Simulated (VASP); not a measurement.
# CuO2 (Cmcm) in VASP: reference runs

How does CuO2 come out in PBEsol? The cell is run as given and disturbed.

Everything below comes from runs of VASP 6.6.1. Logs are shortened: lines on timing, memory, paths and dates and some standing lists are left out, and cuts for length are marked.

### 1 The crystal as given

Symmetry: Cmcm, No. 63, orthorhombic system. The conventional cell has a = 2.825 Å, b = 10.421 Å, c = 4.343 Å, α = 90.00°, β = 90.00°, γ = 90.00°. Cu (site symmetry m2m) is surrounded by 4 O at 1.86 to 1.90 Å. O (site symmetry m2m) is surrounded by 2 Cu at 1.90 Å. Around O (site symmetry m2m) lie 2 Cu at 1.86 Å.

The cell comes from a database or a generator and needn't be the stable form of this composition.

### 2 Single point, PBEsol

File INCAR:

```
  ALGO = Normal
  EDIFF = 1E-7
  ENCUT = 520
  GGA = PS
  ISIF = 2
  ISMEAR = -1
  KPAR = 2
  LASPH = True
  LCHARG = False
  LREAL = False
  LWAVE = False
  NBANDS = 32
  NELM = 100
  PREC = Accurate
  SIGMA = 0.05
```

File KPOINTS:

```
k-points
0
Gamma
  10 10 6
```

File POSCAR:

```
CuO2
1.0
    1.4126150000     -5.2107470000      0.0000000000
    1.4126150000      5.2107470000      0.0000000000
    0.0000000000      0.0000000000      4.3434240000
Cu O
2 4
Direct
    0.1672530000      0.8327470000      0.7500000000
    0.8327470000      0.1672530000      0.2500000000
    0.7889700000      0.2110300000      0.7500000000
    0.2110300000      0.7889700000      0.2500000000
    0.5514860000      0.4485140000      0.7500000000
    0.4485140000      0.5514860000      0.2500000000
```

Potentials or basis: VASP PAW PBE potentials, release 64 (Cu, O).

On the command line:

```sh
$ cat potpaw_PBE.64/Cu/POTCAR potpaw_PBE.64/O/POTCAR > POTCAR
$ mpirun -np 2 vasp_std > vasp.out
```

OUTCAR:

```text
EDIFF = 1E-7
   ENCUT = 520
   GGA = PS
   ISIF = 2
   ISMEAR = -1
   LASPH = True
   LREAL = False
   NELM = 100
   PREC = Accurate

 ion  position               nearest neighbor table
   1  0.167  0.833  0.750-   5 1.86   5 1.86   3 1.90   3 1.90   4 2.22   4 2.22
   2  0.833  0.167  0.250-   6 1.86   6 1.86   4 1.90   4 1.90   3 2.22   3 2.22
   3  0.789  0.211  0.750-   1 1.90   1 1.90   2 2.22   2 2.22
   4  0.211  0.789  0.250-   2 1.90   2 1.90   1 2.22   1 2.22
   5  0.551  0.449  0.750-   1 1.86   1 1.86
   6  0.449  0.551  0.250-   2 1.86   2 1.86

  LATTYP: Found a base centered orthorhombic cell.
 ALAT       =     2.8252300000
 B/A-ratio  =     3.6887241039
 C/A-ratio  =     1.5373700548

  Lattice vectors:

 A1 = (   1.4126150000,  -5.2107470000,   0.0000000000)
 A2 = (   1.4126150000,   5.2107470000,   0.0000000000)
 A3 = (   0.0000000000,   0.0000000000,   4.3434240000)

Analysis of symmetry for initial positions (statically):
=====================================================================
 Subroutine PRICEL returns:
 Original cell was already a primitive cell.

 Routine SETGRP: Setting up the symmetry group for a
 base centered orthorhombic supercell.

 Subroutine GETGRP returns: Found  8 space group operations
 (whereof  4 operations were pure point group operations)
 out of a pool of  8 trial point group operations.

The static configuration has the point symmetry C_2h.
 The point group associated with its full space group is D_2h.

Analysis of symmetry for dynamics (positions and initial velocities):
=====================================================================
 Subroutine PRICEL returns:
 Original cell was already a primitive cell.

 Routine SETGRP: Setting up the symmetry group for a
 base centered orthorhombic supercell.

 Subroutine GETGRP returns: Found  8 space group operations
 (whereof  4 operations were pure point group operations)
 out of a pool of  8 trial point group operations.

The dynamic configuration has the point symmetry C_2h.
 The point group associated with its full space group is D_2h.

 Subroutine INISYM returns: Found  8 space group operations
 (whereof  4 operations are pure point group operations),
 and found     1 'primitive' translations

----------------------------------------------------------------------------------------

                                     Primitive cell

  volume of cell :      63.9420

  direct lattice vectors                    reciprocal lattice vectors
     1.412615000 -5.210747000  0.000000000     0.353953483 -0.095955532  0.000000000
     1.412615000  5.210747000  0.000000000     0.353953483  0.095955532  0.000000000
     0.000000000  0.000000000  4.343424000     0.000000000  0.000000000  0.230233106

  length of vectors
     5.398830006  5.398830006  4.343424000     0.366729509  0.366729509  0.230233106

  position of ions in fractional coordinates (direct lattice)
     0.167253000  0.832747000  0.750000000
     0.832747000  0.167253000  0.250000000
     0.788970000  0.211030000  0.750000000
     0.211030000  0.788970000  0.250000000
     0.551486000  0.448514000  0.750000000
     0.448514000  0.551486000  0.250000000

  ion indices of the primitive-cell ions
   primitive index   ion index
                 1           1
                 2           2
                 3           3
                 4           4
                 5           5
                 6           6

----------------------------------------------------------------------------------------

 KPOINTS: k-points

Automatic generation of k-mesh.
 Grid dimensions read from file:
 generate k-points for:   10   10    6

 Generating k-lattice:

  Cartesian coordinates                     Fractional coordinates (reciprocal lattice)
     0.035395348 -0.009595553  0.000000000     0.100000000 -0.000000000  0.000000000
     0.035395348  0.009595553  0.000000000    -0.000000000  0.100000000  0.000000000
     0.000000000  0.000000000  0.038372184     0.000000000  0.000000000  0.166666667

  Length of vectors
     0.036672951  0.036672951  0.038372184

  Shift w.r.t. Gamma in fractional coordinates (k-lattice)
     0.000000000  0.000000000  0.000000000

 Subroutine IBZKPT returns following result:
 ===========================================

 Found    124 irreducible k-points:

 Following reciprocal coordinates:
            Coordinates               Weight
  0.000000  0.000000  0.000000      1.000000
  0.100000  0.000000  0.000000      4.000000
  0.200000  0.000000  0.000000      4.000000
  0.300000  0.000000  0.000000      4.000000
  0.400000  0.000000  0.000000      4.000000
  0.500000  0.000000  0.000000      2.000000
[... 16 lines left out ...]
  0.300000  0.300000  0.000000      2.000000
  0.400000  0.300000  0.000000      4.000000
 [... further k-points ...]
   k-points           NKPTS =    124   k-points in BZ     NKDIM =    124   number of bands    NBANDS=     32
   number of dos      NEDOS =    301   number of ions     NIONS =      6
   total plane-waves  NPLWV =  51200
   dimension x,y,z NGX =    40 NGY =   40 NGZ =   32
   dimension x,y,z NGXF=    80 NGYF=   80 NGZF=   64
   ions per type =               2   4
   NGX,Y,Z   is equivalent  to a cutoff of  12.32, 12.32, 12.25 a.u.
   NGXF,Y,Z  is equivalent  to a cutoff of  24.63, 24.63, 24.50 a.u.
 SYSTEM =  unknown system
   PREC   = accura    normal or accurate (medium, high low for compatibility)
   ISTART =      0    job   : 0-new  1-cont  2-samecut
   ICHARG =      2    charge: 1-file 2-atom 10-const
   ISPIN  =      1    spin polarized calculation?
   LNONCOLLINEAR =      F non collinear calculations
   LSORBIT =      F    spin-orbit coupling
   LASPH  =      T    aspherical Exc in radial PAW
   ENCUT  =  520.0 eV  38.22 Ry    6.18 a.u.  10.04 10.04  8.08*2*pi/ulx,y,z
   NELM   =    100;   NELMIN=  2; NELMDL= -5     # of ELM steps
   EDIFF  = 0.1E-06   stopping-criterion for ELM
   LREAL  =      F    real-space projection
   EDIFFG = 0.1E-05   stopping-criterion for IOM
   NSW    =      0    number of steps for IOM
   IBRION =     -1    ionic relax: 0-MD 1-quasi-New 2-CG
   NFREE  =      0    steps in history (QN), initial steepest desc. (CG)
   ISIF   =      2    stress and relaxation
   ISYM   =      2    0-nonsym 1-usesym 2-fastsym
   POTIM  = 0.5000    time-step for ionic-motion
   TEBEG  =    0.0;   TEEND  =   0.0 temperature during run
   PSTRESS=    0.0 pullay stress
   NELECT =      46.0000    total number of electrons
   NUPDOWN=      -1.0000    fix difference up-down
   EMIN   =  10.00;   EMAX   =-10.00  energy-range for DOS
   EFERMI =   0.00;   METHOD = LEGACY
   ISMEAR =    -1;   SIGMA  =   0.05  broadening in eV -4-tet -1-fermi 0-gaus
   EFERMI_NEDOS =   21; number of points for ismear=-14 and -15
   IALGO  =     38    algorithm
   IMIX   =      4    mixing-type and parameters
     AMIX     =   0.40;   BMIX     =  1.00
     AMIX_MAG =   1.60;   BMIX_MAG =  1.00
  volume/ion in A,a.u.               =      10.66        71.92
  Fermi-wavevector in a.u.,A,eV,Ry     =   1.466894  2.772028 29.276722  2.151778
  Thomas-Fermi vector in A             =   2.582577
   LORBIT       =      0    0 simple, 1 ext, 2 COOP (PROOUT), +10 PAW based schemes
   GGA     = PS    functional components
   LHFCALC =     F    Hartree Fock is set to
   AEXX    =    0.0000 exact exchange contribution
   IVDW    =     0    specifies the selected vdW correction
   LEPSILON=     F    determine dielectric tensor
   LRPA    =     F    only Hartree local field effects (RPA)
 non-spin polarized calculation
  energy-cutoff  :      520.00
  volume of cell :       63.94
 maximum number of plane-waves:      1742
   NGX = 21   NGY = 21   NGZ = 17

 number of electron      45.9999979 magnetization

 Free energy of the ion-electron system (eV)
  ---------------------------------------------------
  ext. energy  EPLUGINS =         0.00000000
  ---------------------------------------------------
  free energy    TOTEN  =       -29.72272681 eV

  energy without entropy =      -29.68425794  energy(sigma->0) =      -29.70349238

 E-fermi :   2.4393     XC(G=0): -11.2261

 val. band max:        2.4389253602   @ k =   0.4000   0.2000   0.1667
 cond. band min:       2.4473608628   @ k =   0.1000   0.1000   0.1667
 fundamental gap:      0.0084355027
 Fermi energy:         2.4393357083

 k-point     1 :       0.0000    0.0000    0.0000
  band No.  band energies     occupation
      1     -16.6966      2.00000
      2     -15.1665      2.00000
      3     -15.0129      2.00000
      4     -14.3654      2.00000
      5      -3.7113      2.00000
      6      -3.5191      2.00000
[... 24 lines left out ...]
     31      14.1381      0.00000
     32      15.3013      0.00000

 k-point     2 :       0.1000    0.0000    0.0000
  band No.  band energies     occupation
      1     -16.6051      2.00000
      2     -15.1465      2.00000
      3     -14.9865      2.00000
      4     -14.3674      2.00000
      5      -3.6630      2.00000
      6      -3.4408      2.00000
[... 24 lines left out ...]
     31      14.4370      0.00000
     32      15.2214      0.00000

 k-point     3 :       0.2000    0.0000    0.0000
  band No.  band energies     occupation
      1     -16.3478      2.00000
      2     -15.1052      2.00000
      3     -14.9189      2.00000
      4     -14.3679      2.00000
      5      -3.5186      2.00000
      6      -3.2791      2.00000
[... 24 lines left out ...]
     31      15.0143      0.00000
     32      15.2010      0.00000

 k-point     4 :       0.3000    0.0000    0.0000
  band No.  band energies     occupation
      1     -15.9774      2.00000
      2     -15.0691      2.00000
      3     -14.8697      2.00000
      4     -14.3471      2.00000
      5      -3.3122      2.00000
      6      -3.0443      2.00000
[... 654 lines left out ...]
     31      14.9321      0.00000
     32      15.2670      0.00000

 k-point    23 :       0.3000    0.3000    0.0000
  band No.  band energies     occupation
      1     -15.4621      2.00000
      2     -15.2352      2.00000
      3     -14.8783      2.00000
      4     -14.2858      2.00000
      5      -3.4182      2.00000
      6      -3.0098      2.00000
[... 24 lines left out ...]
     31      15.5156      0.00000
     32      15.7252      0.00000

 k-point    24 :       0.4000    0.3000    0.0000
  band No.  band energies     occupation
      1     -15.8231      2.00000
      2     -15.3320      2.00000
      3     -14.8088      2.00000
      4     -14.3184      2.00000
      5      -3.3547      2.00000
      6      -2.9749      2.00000
[... 24 lines left out ...]
     31      15.2997      0.00000
     32      16.4147      0.00000

 [... further k-points ...]
[... 5 lines left out ...]
  --------------------------------------------------------------------------------------
  -------------------------------------------------------------------------------------
  Total       -3.5828482     -3.0351313     -2.8156008      0.0000000      0.0000000      0.0000000
  in kB      -89.7744945    -76.0504946    -70.5497753      0.0000000      0.0000000      0.0000000
  external PRESSURE =     -78.7915881 kB  Pullay stress =       0.0000000 kB

 VOLUME and BASIS-vectors are now :
 -----------------------------------------------------------------------------
  energy-cutoff  :      520.00
  volume of cell :       63.94
      direct lattice vectors                 reciprocal lattice vectors
     1.412615000 -5.210747000  0.000000000     0.353953483 -0.095955532  0.000000000
     1.412615000  5.210747000  0.000000000     0.353953483  0.095955532  0.000000000
     0.000000000  0.000000000  4.343424000     0.000000000  0.000000000  0.230233106

 POSITION                                       TOTAL-FORCE (eV/Angst)
 -----------------------------------------------------------------------------------
      1.41261      3.46772      3.25757         0.000000     -0.040471      0.000000
      1.41261     -3.46772      1.08586         0.000000      0.040471      0.000000
      1.41261     -3.01150      3.25757         0.000000      0.428861     -0.000000
      1.41261      3.01150      1.08586         0.000000     -0.428861     -0.000000
      1.41261     -0.53656      3.25757         0.000000     -0.221410     -0.000000
      1.41261      0.53656      1.08586         0.000000      0.221410     -0.000000
 -----------------------------------------------------------------------------------
    total drift:                               -0.000000      0.000000     -0.000000

  FREE ENERGIE OF THE ION-ELECTRON SYSTEM (eV)
  ---------------------------------------------------
  free  energy   TOTEN  =       -29.7227268075 eV

  energy  without entropy=      -29.6842579440  energy(sigma->0) =      -29.70349238
```

It took 83 s on 2 MPI ranks of Intel Xeon 6975P-C (Granite Rapids), shared host; peak memory 0.33 GiB.

Results:

| Item | Value |
| --- | --- |
| Free energy | -29.7227 eV |
| Pressure | -7.9 GPa |
| Largest force | 0.429 eV/Å |
| Band gap on the k mesh | none (metal or under the smearing width) |

Forces in eV/Å, atoms in the order of the input:
```
Cu   0.000 -0.040  0.000
Cu   0.000  0.040  0.000
O    0.000  0.429  0.000
O    0.000 -0.429  0.000
O    0.000 -0.221  0.000
O    0.000  0.221  0.000
```

Caveat: the PAW data sets were made with another functional, which shifts forces and pressure a little; the run has no spin polarisation; semilocal functionals often make such compounds metallic where correlation or magnetic order opens a gap, which also shifts bond lengths. With open d or f shells a metallic result of PBEsol can be an artefact of self-interaction; +U or a hybrid may open a gap.

### 3 Single point, PBEsol (atoms moved at random, drawn with an rms of 0.05 Å)

INCAR is that of step 2.

KPOINTS is that of step 2.

File POSCAR:

```
CuO2
1.0
    1.4126150000     -5.2107470000      0.0000000000
    1.4126150000      5.2107470000      0.0000000000
    0.0000000000      0.0000000000      4.3434240000
Cu O
2 4
Direct
    0.1597430000      0.8168640000      0.7538410000
    0.8335420000      0.1639370000      0.2543270000
    0.8119840000      0.2295180000      0.7555460000
    0.1916200000      0.7723110000      0.2627130000
    0.5378920000      0.4278630000      0.7511500000
    0.4440120000      0.5510790000      0.2515430000
```

Potentials or basis: VASP PAW PBE potentials, release 64 (Cu, O).

On the command line:

```sh
$ cat potpaw_PBE.64/Cu/POTCAR potpaw_PBE.64/O/POTCAR > POTCAR
$ mpirun -np 2 vasp_std > vasp.out
```

Run time: 3.8 min. Hardware: 2 MPI ranks of Intel Xeon 6975P-C (Granite Rapids), shared host; peak memory 0.57 GiB.

It converged, with:

* Free energy: -29.6417 eV
* Pressure: -6.6 GPa
* Largest force: 0.971 eV/Å
* Band gap on the k mesh: none (metal or under the smearing width)

Forces in eV/Å, atoms in the order of the input:
```
Cu   0.782  0.517 -0.016
Cu  -0.426  0.870  0.055
O   -0.950  0.053  0.121
O    0.449 -0.781 -0.210
O    0.063 -0.333  0.065
O    0.082 -0.327 -0.015
```

Stress tensor (GPa, compression positive):
```
-7.46  3.38 -0.02
 3.38 -5.64 -0.17
-0.02 -0.17 -6.71
```

Levels at points of the mesh, in eV from the Fermi level:
| k point | band 21 | band 22 | band 23 | band 24 | band 25 | band 26 |
| --- | --- | --- | --- | --- | --- | --- |
| (0.00, 0.00, 0.00) | -1.15 | -1.02 | -0.52 | -0.14 | 0.98 | 1.28 |
| (0.50, 0.00, 0.00) | -1.89 | -1.76 | -1.30 | 0.30 | 0.57 | 0.68 |
| (0.00, 0.50, 0.00) | -1.89 | -1.72 | -1.33 | 0.30 | 0.63 | 0.75 |
| (0.50, 0.50, 0.00) | -1.27 | -1.18 | -0.99 | 0.33 | 1.16 | 1.25 |
| (0.00, 0.00, 0.50) | -0.99 | -0.97 | 0.33 | 0.34 | 1.14 | 1.16 |
| (0.50, 0.00, 0.50) | -0.78 | -0.77 | 0.26 | 0.30 | 0.72 | 0.78 |
| (0.00, 0.50, 0.50) | -0.77 | -0.73 | 0.24 | 0.29 | 0.75 | 0.83 |
| (0.50, 0.50, 0.50) | -0.55 | -0.48 | 0.07 | 0.12 | 1.23 | 1.24 |

Caveat: the PAW data sets were made with another functional, which shifts forces and pressure a little; the run has no spin polarisation; semilocal functionals often make such compounds metallic where correlation or magnetic order opens a gap, which also shifts bond lengths.
